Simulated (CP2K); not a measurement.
# Th (Im-3m) in CP2K: further runs

One crystal, Th, is run at these levels: PBE, LDA, PBEsol, revPBE, BEEF-vdW; tasks: atomic charges.

Program: CP2K 2026.2. These are calculated values, not measurements. Logs are shortened: lines on timing, memory, paths and dates and some standing lists are left out, and cuts for length are marked.

## 1. The structure

It takes space group Im-3m (No. 229, cubic). Conventional cell: a = 4.110 Å, b = 4.110 Å, c = 4.110 Å, α = 90.00°, β = 90.00°, γ = 90.00°. Around Th (site symmetry m-3m) lie 8 Th at 3.56 Å.

This isn't the form of Th at room conditions, which is fcc.

## 2. Atomic charges, PBE

Input file th_charges.inp:

```
&GLOBAL
  PROJECT th_charges
  RUN_TYPE ENERGY_FORCE
  PRINT_LEVEL LOW
&END GLOBAL
&FORCE_EVAL
  METHOD QS
  STRESS_TENSOR ANALYTICAL
  &DFT
    BASIS_SET_FILE_NAME BASIS_MOLOPT_PSI
    POTENTIAL_FILE_NAME GTH_POTENTIALS
    &MGRID
      CUTOFF 675
      REL_CUTOFF 60
      NGRIDS 5
    &END MGRID
    &QS
      METHOD GPW
      EPS_DEFAULT 1.0E-9
    &END QS
    &KPOINTS
      SCHEME MONKHORST-PACK 9 9 9
      GAMMA_CENTERED T
      SYMMETRY T
      SYMMETRY_BACKEND SPGLIB
    &END KPOINTS
    &SCF
      SCF_GUESS ATOMIC
      EPS_SCF 1.0E-6
      MAX_SCF 100
      ADDED_MOS 13
      CHOLESKY OFF
      EPS_EIGVAL 1.0E-7
      &DIAGONALIZATION ON
        ALGORITHM STANDARD
      &END DIAGONALIZATION
      &MIXING ON
        METHOD BROYDEN_MIXING
        ALPHA 0.4
        BETA 1.5
        NBUFFER 8
      &END MIXING
      &SMEAR ON
        METHOD FERMI_DIRAC
        ELECTRONIC_TEMPERATURE [K] 580.226
      &END SMEAR
    &END SCF
    &XC
      &XC_FUNCTIONAL
        &GGA_X_PBE
        &END GGA_X_PBE
        &GGA_C_PBE
        &END GGA_C_PBE
      &END XC_FUNCTIONAL
    &END XC
    &PRINT
      &KPOINTS ON
      &END KPOINTS
      &MULLIKEN ON
      &END MULLIKEN
      &MO ON
        ENERGIES T
        OCCUPATION_NUMBERS T
        &EACH
          QS_SCF 0
        &END EACH
        ADD_LAST NUMERIC
      &END MO
      &LOWDIN ON
      &END LOWDIN
      &HIRSHFELD ON
        SHAPE_FUNCTION DENSITY
      &END HIRSHFELD
      &VORONOI ON
        VORONOI_RADII UNITY
      &END VORONOI
      &E_DENSITY_CUBE ON
        STRIDE 1
      &END E_DENSITY_CUBE
      &V_HARTREE_CUBE ON
        STRIDE 1
      &END V_HARTREE_CUBE
      &ELF_CUBE ON
        STRIDE 1
      &END ELF_CUBE
    &END PRINT
  &END DFT
  &SUBSYS
    &CELL
      A 3.5593644096 0.0000000000 0.0000000000
      B -1.1864548032 3.3558009476 0.0000000000
      C -1.1864548032 -1.6779004738 2.9062088707
      PERIODIC XYZ
    &END CELL
    &COORD
      SCALED
      Th  0.0000000000 0.0000000000 0.0000000000
    &END COORD
    &KIND Th
      BASIS_SET DZVP-MOLOPT-SR-GTH-q12
      POTENTIAL GTH-PBE-q12
    &END KIND
    &PRINT
      &ATOMIC_COORDINATES ON
      &END ATOMIC_COORDINATES
      &CELL ON
      &END CELL
    &END PRINT
  &END SUBSYS
  &PRINT
    &FORCES ON
    &END FORCES
    &STRESS_TENSOR ON
    &END STRESS_TENSOR
  &END PRINT
&END FORCE_EVAL
```

Potentials or basis: GTH_POTENTIALS Th GTH-PBE-q12; DZVP-MOLOPT-SR-GTH basis.

The run is started by

```sh
OMP_NUM_THREADS=4 cp2k.psmp -i th_charges.inp -o th_charges.out
```

th_charges.out:

```text

 CP2K| version string:                                       CP2K version 2026.2
 CP2K| Input file name                                            th_charges.inp

 GLOBAL| Force Environment number                                              1
 GLOBAL| Basis set file name                                    BASIS_MOLOPT_PSI
 GLOBAL| Potential file name                                      GTH_POTENTIALS
 GLOBAL| MM Potential file name                                     MM_POTENTIAL
 GLOBAL| Coordinate file name                                      __STD_INPUT__
 GLOBAL| Method name                                                        CP2K
 GLOBAL| Project name                                                 th_charges
 GLOBAL| Run type                                                   ENERGY_FORCE
 GLOBAL| FFT library                                                       FFTW3
 GLOBAL| Diagonalization library                                       ScaLAPACK
 GLOBAL| Cholesky decomposition library                                ScaLAPACK
 GLOBAL| DGEMM library                                                      BLAS
 GLOBAL| Direct generalized diagonalization requested                          F
 GLOBAL| Matrix multiplication library                                 ScaLAPACK
 GLOBAL| Global print level                                                  LOW
 GLOBAL| Total number of message passing processes                             1
 GLOBAL| Number of threads for this process                                    4
 GLOBAL| CPU model name                                                  UNKNOWN

 CELL| Volume [angstrom^3]:                                            34.713266
 CELL| Vector a [angstrom]:       3.559     0.000     0.000   |a| =     3.559364
 CELL| Vector b [angstrom]:      -1.186     3.356     0.000   |b| =     3.559364
 CELL| Vector c [angstrom]:      -1.186    -1.678     2.906   |c| =     3.559364
 CELL| Angle (b,c), alpha [degree]:                                   109.471221
 CELL| Angle (a,c), beta  [degree]:                                   109.471221
 CELL| Angle (a,b), gamma [degree]:                                   109.471221
 CELL| Numerically orthorhombic:                                              NO
 CELL| Periodicity                                                           XYZ

 CELL_REF| Volume [angstrom^3]:                                        34.713266
 CELL_REF| Vector a [angstrom     3.559     0.000     0.000   |a| =     3.559364
 CELL_REF| Vector b [angstrom    -1.186     3.356     0.000   |b| =     3.559364
 CELL_REF| Vector c [angstrom    -1.186    -1.678     2.906   |c| =     3.559364
 CELL_REF| Angle (b,c), alpha [degree]:                               109.471221
 CELL_REF| Angle (a,c), beta  [degree]:                               109.471221
 CELL_REF| Angle (a,b), gamma [degree]:                               109.471221
 CELL_REF| Numerically orthorhombic:                                          NO
 CELL_REF| Periodicity                                                       XYZ

 GENERATE|  Preliminary Number of Bonds generated:                             0
 GENERATE|  Achieved consistency in connectivity generation.

 *******************************************************************************
 *******************************************************************************
 **            Copyright (C) by CP2K developers group (2000-2026)             **
 *******************************************************************************

 TOTAL NUMBERS AND MAXIMUM NUMBERS

  Total number of            - Atomic kinds:                                   1
                             - Atoms:                                          1
                             - Shell sets:                                     1
                             - Shells:                                        11
                             - Primitive Cartesian functions:                  7
                             - Cartesian basis functions:                     59
                             - Spherical basis functions:                     45

  Maximum angular momentum of- Orbital basis functions:                        4
                             - Local part of the GTH pseudopotential:          2
                             - Non-local part of the GTH pseudopotential:      5

 MODULE QUICKSTEP: ATOMIC COORDINATES IN ANGSTROM

   Atom Kind Element         X             Y             Z       Z(eff)     Mass
      1    1 Th   90      0.000000      0.000000      0.000000  12.0000 232.0377

 SCF PARAMETERS         Density guess:                                    ATOMIC
                        --------------------------------------------------------
                        max_scf:                                             100
                        max_scf_history:                                       0
[... 34 lines left out ...]

 MO| EIGENVALUES AND OCCUPATION NUMBERS FOR K POINT 1
 MO|
 MO|  Index      Eigenvalue [a.u.]        Eigenvalue [eV]             Occupation
 MO|      1              -0.985803             -26.825071               2.000000
 MO|      2              -0.208885              -5.684057               2.000000
 MO|      3              -0.208885              -5.684056               2.000000
 MO|      4              -0.198103              -5.390668               2.000000
 MO|      5               0.377198              10.264069               2.000000
 MO|      6               0.377198              10.264070               2.000000
[... 11 lines left out ...]
 MO|     18               0.835370              22.731571               0.000000
 MO|     19               0.835371              22.731588               0.000000
 MO| Sum:                                                              12.000000
 MO| E(Fermi):            0.457010 a.u.         12.435884 eV
 MO| Band gap:            0.126225 a.u.          3.434748 eV

 MO| EIGENVALUES AND OCCUPATION NUMBERS FOR K POINT 2
 MO|
 MO|  Index      Eigenvalue [a.u.]        Eigenvalue [eV]             Occupation
 MO|      1              -0.987136             -26.861347               2.000000
 MO|      2              -0.215395              -5.861205               2.000000
 MO|      3              -0.203473              -5.536784               2.000000
 MO|      4              -0.184927              -5.032114               2.000000
 MO|      5               0.396703              10.794846               2.000000
 MO|      6               0.415377              11.302976               2.000000
[... 86 lines left out ...]
 MO|     18               0.837907              22.800611               0.000000
 MO|     19               0.837908              22.800631               0.000000
 MO| Sum:                                                              12.000000
 MO| E(Fermi):            0.457010 a.u.         12.435884 eV
 MO| Band gap:            0.146976 a.u.          3.999415 eV

 MO| EIGENVALUES AND OCCUPATION NUMBERS FOR K POINT 6
 MO|
 MO|  Index      Eigenvalue [a.u.]        Eigenvalue [eV]             Occupation
 MO|      1              -0.988321             -26.893585               2.000000
 MO|      2              -0.216028              -5.878429               2.000000
 MO|      3              -0.203704              -5.543078               2.000000
 MO|      4              -0.173073              -4.709552               2.000000
 MO|      5               0.412960              11.237219               2.000000
 MO|      6               0.427708              11.638521               2.000000
[... 211 lines left out ...]
 MO|     18               0.874800              23.804507               0.000000
 MO|     19               0.973205              26.482253               0.000000
 MO| Sum:                                                              12.000598
 MO| E(Fermi):            0.457010 a.u.         12.435884 eV

 [... the levels of further k-points ...]

 The electron density is written in Cube    file format to the file:

 th_charges-ELECTRON_DENSITY-1_0.cube

 !-----------------------------------------------------------------------------!
                     Mulliken Population Analysis

 #  Atom  Element  Kind  Atomic population                           Net charge
       1     Th       1         12.000000                              0.000000
 # Total charge                             12.000000                  0.000000

 !-----------------------------------------------------------------------------!

 !-----------------------------------------------------------------------------!
                           Hirshfeld Charges

  #Atom  Element  Kind  Ref Charge     Population                    Net charge
      1       Th     1      12.000         12.000                         0.000

  Total Charge                                                            0.000
 !-----------------------------------------------------------------------------!

 VORONOI| Collecting electron density from MPI ranks and sending to library...
 VORONOI| Voronoi integration finished.

 LOWDIN POPULATION ANALYSIS

 #  Atom  Element  Kind  Atomic population                           Net charge
       1     Th       1         12.000000                              0.000000
 # Total charge                             12.000000                  0.000000

               ----- ELF is computed on the real space grid -----

 ELF is written in Cube    file format to the file:

 th_charges-ELF_S1-1_0.cube

 ENERGY| Total FORCE_EVAL ( QS ) energy [hartree]            -35.879682136932793

 FORCES| Atomic forces [hartree/bohr]
 FORCES|   Atom     x               y               z               |f|
 FORCES|      1 -6.55294164E-14  1.00539398E-12 -4.13806065E-13   1.08919540E-12
 FORCES| Sum    -6.55294164E-14  1.00539398E-12 -4.13806065E-13
 FORCES| Total atomic force                                       1.08919540E-12

 STRESS| Analytical stress tensor [bar]
 STRESS|                        x                   y                   z
 STRESS|      x       -3.66910195401E+04   2.55880414587E-02   3.08680461376E-02
 STRESS|      y        2.55880414587E-02  -3.66910375200E+04   3.96248870091E-02
 STRESS|      z        3.08680461376E-02   3.96248870091E-02  -3.66909958362E+04
 STRESS| 1/3 Trace                                            -3.66910176321E+04
 STRESS| Determinant                                          -4.93945770978E+13

 STRESS| Eigenvectors and eigenvalues of the analytical stress tensor [bar]
 STRESS|                        1                   2                   3
 STRESS| Eigenvalues  -3.66910628111E+04  -3.66910406931E+04  -3.66909493920E+04
 STRESS|      x          -0.222094885482      0.840856839081      0.493592583021
 STRESS|      y           0.880583297771     -0.044369871504      0.471809675812
 STRESS|      z          -0.418625032135     -0.539435900430      0.730590166781
```

Run time: 2.9 min. Hardware: 4 threads of Arm Neoverse N1, shared host; peak memory 0.54 GiB.

What came out:

```yaml
Free_energy: -976.3358 eV
Pressure: -3.7 GPa
Band_gap_on_the_k_mesh: none (metal or under the smearing width)
```

Levels at points of the mesh, in eV from the Fermi level:
```csv
k point,band 3,band 4,band 5,band 6,band 7,band 8,band 9,band 10
"(0.00, 0.00, 0.00)",-16.81,-16.81,-4.63,1.24,1.24,1.24,1.30,1.30
```

Caveat: spin-orbit coupling is left out, which moves the levels of the heavy elements; the basis of atomic orbitals isn't converged, which shifts pressures, moduli and gaps.

## 3. Atomic charges, LDA

th_charges.inp, as its differences from that of step 2:

```diff
@@ -49,6 +49,6 @@
       &XC_FUNCTIONAL
-        &GGA_X_PBE
-        &END GGA_X_PBE
-        &GGA_C_PBE
-        &END GGA_C_PBE
+        &LDA_X
+        &END LDA_X
+        &LDA_C_PW
+        &END LDA_C_PW
       &END XC_FUNCTIONAL
```

Potentials or basis: GTH_POTENTIALS Th GTH-PBE-q12; DZVP-MOLOPT-SR-GTH basis.

The run is started by

```sh
OMP_NUM_THREADS=4 cp2k.psmp -i th_charges.inp -o th_charges.out
```

Run time: 3.1 min. Hardware: 4 threads of Arm Neoverse N1, shared host; peak memory 0.54 GiB.

It converged, with:

| Property | Result |
| --- | --- |
| Free energy | -974.9775 eV |
| Pressure | -7.3 GPa |
| Band gap on the k mesh | none (metal or under the smearing width) |

Levels at points of the mesh, in eV from the Fermi level:
| k point | band 2 | band 3 | band 4 | band 5 | band 6 | band 7 | band 8 | band 9 | band 10 | band 11 |
| --- | --- | --- | --- | --- | --- | --- | --- | --- | --- | --- |
| (0.00, 0.00, 0.00) | -16.56 | -16.56 | -16.56 | -4.65 | 1.21 | 1.21 | 1.21 | 1.27 | 1.27 | 1.27 |

Caveat: the potentials were made for another functional, which shifts forces and pressure; spin-orbit coupling is left out, which moves the levels of the heavy elements; the basis of atomic orbitals isn't converged, which shifts pressures, moduli and gaps.

## 4. Atomic charges, PBEsol

th_charges.inp, as its differences from that of step 3:

```diff
@@ -49,6 +49,6 @@
       &XC_FUNCTIONAL
-        &LDA_X
-        &END LDA_X
-        &LDA_C_PW
-        &END LDA_C_PW
+        &GGA_X_PBE_SOL
+        &END GGA_X_PBE_SOL
+        &GGA_C_PBE_SOL
+        &END GGA_C_PBE_SOL
       &END XC_FUNCTIONAL
```

The run is started by

```sh
OMP_NUM_THREADS=4 cp2k.psmp -i th_charges.inp -o th_charges.out
```

Wall time 3 min (4 threads of Arm Neoverse N1, shared host); peak memory 0.54 GiB.

It converged, with:

| Quantity | Value |
| --- | --- |
| Free energy | -975.1395 eV |
| Pressure | -6.2 GPa |
| Band gap on the k mesh | none (metal or under the smearing width) |

Levels at points of the mesh, in eV from the Fermi level:
```csv
k point,band 3,band 4,band 5,band 6,band 7,band 8,band 9,band 10
"(0.00, 0.00, 0.00)",-16.64,-16.64,-4.67,1.26,1.26,1.26,1.29,1.29
```

Caveat: the potentials were made for another functional, which shifts forces and pressure; spin-orbit coupling is left out, which moves the levels of the heavy elements; the basis of atomic orbitals isn't converged, which shifts pressures, moduli and gaps.

## 5. Atomic charges, revPBE

th_charges.inp, as its differences from that of step 4:

```diff
@@ -49,6 +49,6 @@
       &XC_FUNCTIONAL
-        &GGA_X_PBE_SOL
-        &END GGA_X_PBE_SOL
-        &GGA_C_PBE_SOL
-        &END GGA_C_PBE_SOL
+        &GGA_X_PBE_R
+        &END GGA_X_PBE_R
+        &GGA_C_PBE
+        &END GGA_C_PBE
       &END XC_FUNCTIONAL
```

The run is started by

```sh
OMP_NUM_THREADS=4 cp2k.psmp -i th_charges.inp -o th_charges.out
```

Wall time 2.9 min (4 threads of Arm Neoverse N1, shared host); peak memory 0.54 GiB.

It converged, with:

```
Free energy            : -976.6175 eV
Pressure               : -2.8 GPa
Band gap on the k mesh : none (metal or under the smearing width)
```

Levels at points of the mesh, in eV from the Fermi level:
```csv
k point,band 3,band 4,band 5,band 6,band 7,band 8,band 9,band 10
"(0.00, 0.00, 0.00)",-16.87,-16.87,-4.63,1.27,1.27,1.27,1.30,1.30
```

Caveat: the potentials were made for another functional, which shifts forces and pressure; spin-orbit coupling is left out, which moves the levels of the heavy elements; the basis of atomic orbitals isn't converged, which shifts pressures, moduli and gaps.

## 6. Atomic charges, BEEF-vdW

th_charges.inp, as its differences from that of step 5:

```diff
@@ -48,8 +48,12 @@
     &XC
-      &XC_FUNCTIONAL
-        &GGA_X_PBE_R
-        &END GGA_X_PBE_R
-        &GGA_C_PBE
-        &END GGA_C_PBE
+      &XC_FUNCTIONAL BEEFVDW
       &END XC_FUNCTIONAL
+      &VDW_POTENTIAL
+        POTENTIAL_TYPE NON_LOCAL
+        &NON_LOCAL
+          TYPE LMKLL
+          KERNEL_FILE_NAME vdW_kernel_table.dat
+          CUTOFF 300
+        &END NON_LOCAL
+      &END VDW_POTENTIAL
     &END XC
```

Potentials or basis: GTH_POTENTIALS Th GTH-PBE-q12; DZVP-MOLOPT-SR-GTH basis.

The run is started by

```sh
OMP_NUM_THREADS=4 cp2k.psmp -i th_charges.inp -o th_charges.out
```

It took 3.1 min on 4 threads of Arm Neoverse N1, shared host; peak memory 0.6 GiB.

Results (log left out):

```yaml
Free_energy: -981.2379 eV
Pressure: -2.5 GPa
Band_gap_on_the_k_mesh: none (metal or under the smearing width)
```

Levels at points of the mesh, in eV from the Fermi level:
```csv
k point,band 3,band 4,band 5,band 6,band 7,band 8,band 9,band 10
"(0.00, 0.00, 0.00)",-17.10,-17.10,-4.57,1.21,1.21,1.21,1.35,1.35
```

Caveat: the potentials were made for another functional, which shifts forces and pressure; spin-orbit coupling is left out, which moves the levels of the heavy elements; the basis of atomic orbitals isn't converged, which shifts pressures, moduli and gaps.

## 7. Overview

```tsv
level	cutoff of the non-local correlation (Ry)	gap on the mesh (eV)	pressure (GPa)
PBE	-	none	-3.7
LDA	-	none	-7.3
PBEsol	-	none	-6.2
revPBE	-	none	-2.8
BEEF-vdW	300	none	-2.5
```

Alike in all rows: task atomic charges; potentials or basis GTH_POTENTIALS Th GTH-PBE-q12; DZVP-MOLOPT-SR-GTH basis; no spin polarisation; cell as given; k mesh 9 × 9 × 9; smearing fermi-dirac 0.05 eV.

Caveats: spin-orbit coupling is left out, which moves the levels of the heavy elements; the basis of atomic orbitals isn't converged, which shifts pressures, moduli and gaps; the potentials were made for another functional, which shifts forces and pressure (some runs).

Total energies depend on the potentials used, so only differences within one code and one set of settings carry meaning.
